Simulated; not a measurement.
# SnSb, one cell by several methods

```
CELL_PARAMETERS angstrom
0.00000 3.06500 3.06500
3.06500 0.00000 3.06500
3.06500 3.06500 0.00000
ATOMIC_POSITIONS crystal
Sn 0.00000 0.00000 0.00000
Sb 0.50000 0.50000 0.50000
```

Atoms are numbered in the order listed.

Conventional cell: a = 6.130 Å, b = 6.130 Å, c = 6.130 Å, α = 90.00°, β = 90.00°, γ = 90.00°. Sn (atom 1) is surrounded by 6 Sb at 3.06 Å. Sb (atom 2) is surrounded by 6 Sn at 3.06 Å.

The cell is COD entry 9008724, as deposited and not checked against the literature; nothing was relaxed.

Spin–orbit coupling is left out, though it moves levels of the heavy atoms by tenths of an eV or more.

Methods: DFT, LDA, PAW with the program's default frozen-core files, scalar-relativistic; DFT, LDA, all-electron LAPW, scalar-relativistic.

For PAW: a Γ-centred 10×10×10 k mesh, Fermi–Dirac smearing of 0.05 eV, cutoff 420 eV, no spin polarisation; the PAW files were made with PBE, and the program remakes their frozen cores for this functional. LAPW targets a basis error of 1 meV/atom. The runs share mesh, smearing and spin set-up. Plane-wave (PAW) pressures include the program's estimate of the Pulay term.

Stress and pressure are positive in compression.

Levels count from the Fermi level.

PAW results:

| quantity | PAW |
| --- | --- |
| pressure (GPa) | -2.44 |
| highest filled level at L (eV) | -0.124 |
| lowest empty level at L (eV) | 0.949 |
| highest filled level at X (eV) | -2.835 |
| lowest empty level at X (eV) | 2.650 |
| highest filled level at Γ (eV) | -0.754 |
| lowest empty level at Γ (eV) | 4.549 |

Task: What does LAPW (all electrons) give for the same quantities?

Result: 
```json
{"quantity": "pressure (GPa)", "LAPW": "-2.42"}
{"quantity": "highest filled level at L (eV)", "LAPW": "-0.124"}
{"quantity": "lowest empty level at L (eV)", "LAPW": "0.949"}
{"quantity": "highest filled level at X (eV)", "LAPW": "-2.836"}
{"quantity": "lowest empty level at X (eV)", "LAPW": "2.651"}
{"quantity": "highest filled level at Γ (eV)", "LAPW": "-0.755"}
{"quantity": "lowest empty level at Γ (eV)", "LAPW": "4.547"}
```

Timing: of two timed runs behind this (inputs of 2 atoms), the shorter needed 5.3 s of wall time and the longer 17 s, on one thread (processor not recorded). The program was a development build.
